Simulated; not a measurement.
Crystal: NiPt.

```
Pt Ni
1.0
     1.35360    0.78150    4.22965
    -1.35360    0.78150    4.22965
     0.00000   -1.56300    4.22965
Pt Ni
1 1
Direct
  0.50000 0.50000 0.50000
  0.00000 0.00000 0.00000
```

The cell comes from a database or a generator and needn't be the stable form of this composition.

| Item | Value |
| --- | --- |
| Program | unnamed code |
| Task | single point |
| Functional | PBEsol |
| Potentials or basis | built-in PAW |
| Cutoff | 420 eV (not typed: the program's choice for these potentials) |
| k mesh | 11 × 11 × 11 |
| Occupations | fermi-dirac, width 0.05 eV |
| Spin | collinear spin, ferromagnetic start |
| Starting moments | [0.0, 1.0] μB |

On this cell: pressure -7.2 GPa; largest force under 0.003 eV/Å; net moment 1.03 μB per cell; site moments Pt +0.25; Ni +0.83 μB; band gap on the k mesh none (metal or under the smearing width).

The same run follows on a disturbed copy (atoms moved at random, drawn with an rms of 0.05 Å):

```xyz
2
Lattice="1.3536 0.7815 4.2296 -1.3536 0.7815 4.2296 0.0000 -1.5630 4.2296" Properties=species:S:1:pos:R:3 pbc="T T T"
Pt   -0.0414   -0.0094    6.3333
Ni    0.0299    0.0215   -0.0215
```

Task: What does the disturbed cell give?

Result: The energy (extrapolated to zero smearing) moves by +4.3 meV/atom; pressure -7.0 GPa; largest force 0.232 eV/Å; net moment 1.03 μB per cell; site moments Pt +0.24; Ni +0.83 μB; band gap on the k mesh none (metal or under the smearing width).

Forces in eV/Å, atoms in the order of the input:
```
Pt   0.190  0.083 -0.103
Ni  -0.190 -0.083  0.103
```

Stress tensor (GPa, compression positive):
```
-7.25  0.06 -0.25
 0.06 -7.32 -0.19
-0.25 -0.19 -6.57
```

Caveats: the PAW data sets come from PBE, with cores solved anew for the run's functional, which leaves a small shift of forces and pressure.

Run times: of two timed runs behind this (PBEsol single point; inputs of 2 atoms), the shorter took 12 s of wall time and the longer 1.8 min, on one thread of Intel Xeon at 2.3 GHz. Launch command: `dft run input.yaml --threads 1 --pin off --max-ram 3584MiB --backend cpu --events-out ev --progress --plain --runs-dir out`. The hosts were shared with other jobs. The program was a development build.
